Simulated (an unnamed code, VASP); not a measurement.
## One calculation of TiTe, two programs

Contents of INCAR:

```
PREC = Accurate
ENCUT = 520
EDIFF = 1E-6
ISMEAR = -1
SIGMA = 0.05
LREAL = F
LASPH = T
NELM = 80
ALGO = Normal
ISIF = 2
LWAVE = F
LCHARG = T
GGA = PS
LELF = T
LVHAR = T
NBANDS = 26
```

The input KPOINTS:

```
Automatic mesh
0
Gamma
  8 8 4
```

The input POSCAR:

```
TiTe
1.0
    3.8420000000      0.0000000000      0.0000000000
   -1.9210000000      3.3272696013      0.0000000000
    0.0000000000      0.0000000000      6.4030000000
Te Ti
2 2
Direct
    0.6666666667      0.3333333333      0.7500000000
    0.3333333333      0.6666666667      0.2500000000
    0.0000000000      0.0000000000      0.5000000000
    0.0000000000      0.0000000000      0.0000000000
```

File input.yaml:

```yaml
crystal:
  lattice:
    - [3.842, 0.0, 0.0]
    - [-1.921, 3.3272696013, 0.0]
    - [0.0, 0.0, 6.403]
  atoms:
    - { symbol: Te, position: [0.6666666667, 0.3333333333, 0.75] }
    - { symbol: Te, position: [0.3333333333, 0.6666666667, 0.25] }
    - { symbol: Ti, position: [0.0, 0.0, 0.5] }
    - { symbol: Ti, position: [0.0, 0.0, 0.0] }
hamiltonian:
  xc: pbesol
  pseudopotentials: { kind: paw }
kpoints:
  mp_grid: { grid: [8, 8, 4] }
scf:
  occupations: { method: fermi_dirac, width: 0.05 }
output:
  forces: true
  stress: true
  eigenvalues: true
```

Alike in both runs: task single point; functional PBEsol; k mesh 8 × 8 × 4; occupations fermi-dirac, width 0.05 eV; no spin polarisation.

|  | VASP | unnamed code |
| --- | --- | --- |
| version | VASP 6.6.1 | unnamed code |
| potentials or method | VASP PAW PBE potentials, release 64 (Te, Ti_sv) | unnamed-code PAW |
| plane-wave cutoff (eV) | 520 | 420 |
| valence electrons in the cell | 36 | 56 |

The unnamed code gave:

```
gap on the k mesh at the Fermi level (eV)       : none
pressure (GPa)                                  : 3.4
largest component of the traceless stress (GPa) : 3.82
```

Question: What did VASP give for the same quantities?

Answer: gap on the k mesh at the Fermi level (eV): none; pressure (GPa): 3.5; largest component of the traceless stress (GPa): 3.84.

A gap of «none» marks a metal or a gap that the smearing closes. The functional is the same, so the differences come from potentials, cutoffs and numerics. The two sets of potentials don't hold the same shells in valence.

Caveats: the PAW data sets were made with another functional, which shifts forces and pressure a little (VASP); the PAW data sets come from PBE, with cores solved anew for the run's functional, which leaves a small shift of forces and pressure (unnamed code). The runs have no spin-orbit coupling, so splittings on Te are missing.

How long it took:

|  | VASP | unnamed code |
| --- | --- | --- |
| wall time | not given | 2.8 s |
| run on | 1 core | 1 thread |
| processor | Intel Xeon Platinum 8559C (Emerald Rapids) | Intel Xeon at 2.3 GHz |
| launch command | `mpirun -np 1 vasp_std > vasp.out` | `dft run input.yaml --threads 1 --pin off --max-ram 3584MiB --backend cpu --events-out ev --progress --plain --runs-dir out` |

Each run was timed once on a shared host, so it is rough. A time includes anything else that the run computed. The unnamed code was a development build.
